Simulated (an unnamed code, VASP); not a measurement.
AlInAs2 in VASP and in the unnamed code

```
Al In As
1.0
     4.20246    0.00000    0.00000
     0.00000    4.20246    0.00000
     0.00000    0.00000    5.95830
Al In As
1 1 2
Cartesian
  0.0000 0.0000 0.0000
  2.1012 2.1012 2.9792
  0.0000 2.1012 1.3593
  2.1012 0.0000 4.5990
```

Alike in both runs: functional PBE; k mesh 8 × 8 × 6; occupations gaussian, width 0.1 eV; no spin polarisation.

The unnamed code relaxed the structure, and its values are those at the end. VASP's run is a single point on that final structure, the one shown.

```csv
,VASP,unnamed code
version,VASP 6.6.1,unnamed code
potentials or method,"VASP PAW PBE potentials, release 64 (Al, In_d, As)","scalar-relativistic, plane waves, PAW"
plane-wave cutoff (eV),520,420
valence electrons in the cell,26,46
```

|  | VASP | unnamed code | unnamed code less VASP |
| --- | --- | --- | --- |
| gap on the k mesh at the Fermi level (eV) | 0.49 | 0.48 | -0.002 |
| least direct gap on the mesh (eV) | 0.49 | 0.48 | -0.002 |
| pressure (GPa) | 0.1 | 0.0 | -0.09 |

The functional is the same, so the differences come from potentials, cutoffs and numerics. The two sets of potentials don't hold the same shells in valence.

Caveats: spin-orbit coupling is left out, which moves the levels of the heavy elements.

Cost of the runs:

- unnamed code: 27 s of wall time on 4 threads of an Arm Neoverse V2, started by `dft run input.yaml --threads 4 --pin off --max-ram 12288MiB --backend cpu --events-out ev --progress --plain --runs-dir out`.

Each run was timed once on a host shared with other jobs, which can slow it. The unnamed code's time covers its whole relaxation, of 6 steps. The unnamed code was a development build. These times show the scale of the cost.
